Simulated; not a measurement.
Is this CrB2 structure a true minimum?

It was relaxed at this level from a cell as deposited in COD.

Level of theory: DFT PBE, scalar-relativistic, plane waves, PAW. Cutoff 420 eV; k points 18×18×16 on the computed 3-atom cell (Γ-centred); Gaussian smearing, width 0.10 eV; collinear spin from starting moments 1.4 0.0 0.0 μB.

The cell below (3 atoms, space group P6/mmm (No. 191)) is relaxed within its symmetry.

```
Cr B
1.0
     2.95854    0.00000    0.00000
    -1.47927    2.56217    0.00000
     0.00000    0.00000    3.02943
Cr B
1 2
Direct
  0.00000 0.00000 0.00000
  0.33333 0.66667 0.50000
  0.66667 0.33333 0.50000
```

For the test a repeat of it with 6 atoms (edges 2.96, 3.03, 5.12 Å) was strained at random (σ = 1.5 % a component), the atoms were moved at random (σ = 0.10 Å), and all was relaxed again on a coarse 8×8×4 mesh (in the run’s order of axes) with 0.20 eV smearing, with no symmetry imposed.

The magnetic state reached may not be the lowest.

**Question.** Is the structure stable against such a distortion?

**Answer.** It returns, within 1 meV/atom of the unmoved cell on that mesh and with the same symmetry when read at 0.1 Å. So it is stable against the distortions that fit this cell and that this random move excites. Modes that don't fit the cell aren't tested.

Wall-clock times, where recorded: PBE single point (6 atoms), 24 s; PBE cell relaxation (2 runs, 3 to 6 atoms), 92 s to 5.6 min each. They ran on one thread of Intel Xeon at 2.7 GHz. This isn't a like-for-like benchmark. The hosts were shared, so the times are rough. The program was a development build.
